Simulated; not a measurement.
# What DFT gives for K₂CaC₂O₆

```yaml
crystal:
  lattice:
    - [5.36021, 0.00000, 0.00000]
    - [-2.68011, 4.64208, 0.00000]
    - [-2.68011, 1.54736, 6.02323]
  atoms:
    - { symbol: K, position: [0.20909, 0.79091, 0.62727] }
    - { symbol: K, position: [0.79091, 0.20909, 0.37273] }
    - { symbol: Ca, position: [0.00000, 0.00000, 0.00000] }
    - { symbol: C, position: [0.58945, 0.41055, 0.76835] }
    - { symbol: C, position: [0.41055, 0.58945, 0.23165] }
    - { symbol: O, position: [0.72499, 0.27501, 0.76208] }
    - { symbol: O, position: [0.72499, 0.68790, 0.76208] }
    - { symbol: O, position: [0.31210, 0.27501, 0.76208] }
    - { symbol: O, position: [0.27501, 0.72499, 0.23792] }
    - { symbol: O, position: [0.68790, 0.72499, 0.23792] }
    - { symbol: O, position: [0.27501, 0.31210, 0.23792] }
```

Single point with PBE, no spin polarisation. Cutoff 420 eV, PAW datasets, 6×6×6 Γ-centred k mesh, fermi-dirac filling (width 0.0636 eV).

Formation energy: -2.01 eV an atom against the elements' usual phases (free molecules for gases, crystals otherwise, with no correction for O₂ or N₂), so it is bound against them; other compounds may still compete. Relaxing would lower it.
Band edges: Within 0.7 eV of the edges, the states project mainly on O p (98 %) below the gap and on C p (36 %), O p (27 %) and K s (13 %) above it.
Stress: The pressure is 5.5 GPa (compression positive), so with the atoms held at these fractions the cell would first expand; the forces are large, so a full relaxation may end otherwise. The principal stresses 2.0, 7.2, 7.2 GPa differ, so its shape would change too.
Charges: Bader charges in e: K +0.85, Ca +1.62, C +2.26, O -1.31. In the mean C gives up most and O takes most.
Electronic structure: The gap is 4.50 eV, direct at the points sampled. A semilocal functional usually gives too small a gap.

Origin: a database entry at a rescaled volume.

Cost: 90 s on 1 thread of Arm Neoverse V2, on a shared host, peak memory 0.47 GiB (start from a saved density). The time holds forces, stress, Bader, DOS, ELF.
